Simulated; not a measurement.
Working through a fixed-spin-moment curve of NiH, space group Fm-3m

With the Python package of the program (0.2.0).

Notebook, run cell by cell (the value of a cell's last expression is shown):

```python
import dft as az
```

```python
lattice = az.Lattice.of(
    [0.0, 1.838671, 1.838671],
    [1.838671, 0.0, 1.838671],
    [1.838671, 1.838671, 0.0],
)
sites = [
    ("Ni", [0.0, 0.0, 0.0]),
    ("H", [0.5, 0.5, 0.5]),
]
cell = az.Crystal(lattice=lattice)
for symbol, position in sites:
    cell = cell.atom(symbol, position)
```

```python
[site.symbol for site in cell.resolved().sites]
```

    ['Ni', 'H']

```python
calc = (
    cell.calculation()
    .functional("pbesol")
    .kpoints(13)
    .occupations(az.OccupationsMethod.FERMI_DIRAC)
)
# a hard lock holds the total moment, with one Fermi level a spin
rows = []
for total in [0.0, 0.4, 0.7, 1.1, 1.4, 1.8]:
    rep = calc.spin("collinear", total=total, lock="hard").run().report
    up, down = rep["spin_fermi_energies_ev"]
    rows.append((total, rep["free_energy_ev"], up - down, rep["absolute_magnetization_mub"]))
reference = rows[0][1]
rows = [(m, 1000 * (e - reference), split, size) for m, e, split, size in rows]
lines = [",".join(["total muB", "F - F(0) meV", "EF up - down eV", "absolute muB"])] + [",".join(f"{v:.4f}" if isinstance(v, float) else str(v) for v in row) for row in rows]
print("\n".join(lines))
with open("fsm.csv", "w") as handle:
    handle.write("\n".join(lines) + "\n")
best = min(rows, key=lambda row: row[1])
print(f"lowest at {best[0]} muB per cell, {best[1]:.1f} meV against the first point")
```

    DeckWarning: basis.ecutwfc = 420 eV, auto-derived from the records' recommended cutoffs: set by Ni (normal level)
    RunWarning: this spin-polarised run has no starting moment large enough to seed its density, and nothing else in its deck makes the two spin channels differ, so an SCF from that start keeps the [...]
    total muB,F - F(0) meV,EF up - down eV,absolute muB
    0.0000,0.0000,0.0000,0.0000
    0.4000,53.8584,0.5837,0.4091
    0.7000,188.5245,1.2566,0.7024
    1.1000,652.7366,3.6727,1.1000
    1.4000,1243.5607,4.1571,1.4000
    1.8000,2155.7906,5.0225,1.8000
    lowest at 0.0 muB per cell, 0.0 meV against the first point

The lowest point lies at 0 μB a cell, the first of the scan; at 1.8 μB the energy is 2156 meV above the lowest.

The structure comes from a database of computed cells and needn't be a stable or known phase. Warnings are shown shortened and without file and line. Only points where the Fermi levels of the two spins meet (minima, maxima and zero moment) are free solutions; a shallow minimum can lie between the points. Hardware and time: 27 s on 1 thread of Arm Neoverse N1, on a shared host, peak memory 0.36 GiB.
